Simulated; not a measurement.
# K2Te: the cell at several levels of theory

An exercise on one series of results from a longer session: the logs are not shown, and one member is left open.

Code: an electronic-structure code. PAW datasets, plane waves, zero pressure. Calculated at 0 K for a non-magnetic cell.

### The structure to begin with

The symmetry is Fm-3m (No. 225, cubic); a = 8.182 Å in the conventional setting, 45.65 Å³ an atom. Around K lie 4 Te at 3.54 Å; around Te lie 8 K at 3.54 Å.

The structure in full:

```
CELL_PARAMETERS angstrom
0.00000 4.09119 4.09119
4.09119 0.00000 4.09119
4.09119 4.09119 0.00000
ATOMIC_POSITIONS crystal
K 0.75000 0.75000 0.75000
K 0.25000 0.25000 0.25000
Te 0.00000 0.00000 0.00000
```

Set-up of the first run:

File input.yaml:

```yaml
crystal:
  lattice:
    - [0.0, 4.0911879659, 4.0911879659]
    - [4.0911879659, 0.0, 4.0911879659]
    - [4.0911879659, 4.0911879659, 0.0]
  atoms:
    - { symbol: K, position: [0.75, 0.75, 0.75] }
    - { symbol: K, position: [0.25, 0.25, 0.25] }
    - { symbol: Te, position: [0.0, 0.0, 0.0] }
kpoints:
  mp_grid: { grid: [6, 6, 6] }
hamiltonian:
  xc: pbe
scf:
  occupations: { method: fermi_dirac, width: 0.02 }
relax:
  f_tol: 0.005
  cell: {}
output:
  write_density: true
  write_potential: true
  elf: true
  volumetric_format: npy
```

On the command line:

```sh
$ dft run input.yaml --threads 2 --pin off --max-ram 29491MiB --backend cpu --events-out ev --progress --plain --runs-dir out
```

Among the steps run: Relaxation with PBE; r2SCAN: cell and atoms; Relaxation with PBEsol; LDA: cell and atoms; Relaxation with HSE06.

One of the session's tables, all rows but one given; the rest of the session is left out.

| level | a (Å) | volume (Å³/atom) |
| --- | --- | --- |
| PBE | 8.231 | 46.472 |
| r2SCAN | 8.182 | 45.640 |
| PBEsol | ? | ? |
| LDA | 7.931 | 41.575 |
| HSE06 | 8.187 | 45.730 |

Estimate the missing values for PBEsol.

As computed: a (Å): 8.085; volume (Å³/atom): 44.035. In the column «a (Å)» it lies between LDA (7.931) and r2SCAN (8.182).

The volume runs from LDA (least) to PBE (most), a spread of 11.8 %, or 3.8 % in length if all axes shared it alike. The meshes differ: PBE 6×6×6, r2SCAN 6×6×6, PBEsol 6×6×6, LDA 6×6×6, HSE06 4×4×4.

Wall-clock times with 3 atoms in the input: LDA relaxation, 4.1 s on 2 threads; PBEsol relaxation, 4.2 s on 2 threads; PBE relaxation, 4.3 s on 2 threads; r2SCAN relaxation, 12 s on 2 threads; HSE06 relaxation, 64 s on one NVIDIA H100 GPU, with 2 threads. They ran on 2 threads of AMD EPYC 7R13 (Zen 3), plus one NVIDIA H100 GPU for one of the runs. Each time covers all that its run computed. The hosts were shared, and the program was a development build.
